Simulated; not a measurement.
What moves the pressure of BAs?

```xyz
2
Lattice="0.0000 2.4096 2.4096 2.4096 0.0000 2.4096 2.4096 2.4096 0.0000" Properties=species:S:1:pos:R:3 pbc="T T T"
B     3.6144    3.6144    3.6144
As    0.0000    0.0000    0.0000
```

Atoms are numbered in the order listed.

Conventional cell: a = 4.819 Å, b = 4.819 Å, c = 4.819 Å, α = 90.00°, β = 90.00°, γ = 90.00°. B (atom 1) has 4 As at 2.09 Å as nearest neighbours. Around As (atom 2) lie 4 B at 2.09 Å.

The cell is the one relaxed in the Materials Project (mp-10044), not relaxed further here; entries there can be hypothetical.

Computed with an electronic-structure code, DFT, LDA, all-electron LAPW, scalar-relativistic.

Numerical set-up: a Γ-centred 11×11×11 k mesh, Fermi–Dirac smearing of 0.01 eV, basis error target 1 meV/atom, no spin polarisation.

In this reference run the pressure is -7.2 GPa (positive in compression). Each change below is made alone, on the same k mesh, with fractional coordinates held unless an atom is moved; x, y and z are the Cartesian axes.

Task: One change shifts the pressure by +3.1 GPa. Which?
A. atom 2 (As) moved by (0.0000, 0.0000, 0.1200) Å
B. volume scaled by 1.025
C. z strained by +3 % at fixed volume
D. volume scaled by 0.975

Result: D. The others give: atom 2 (As) moved by (0.0000, 0.0000, 0.1200) Å, +0.9 GPa; z strained by +3 % at fixed volume, 0.0 GPa; volume scaled by 1.025, -2.7 GPa.

Timing: 5 timed runs behind this (inputs of 2 atoms) needed 13 to 52 s of wall time each (median 21 s), on one thread of Arm Neoverse V1. Launch command: `dft run input.yaml --threads 1 --pin off --max-ram 2048MiB --backend cpu --events-out ev --progress --plain --runs-dir out`. The hosts were shared with other jobs. The program was a development build.
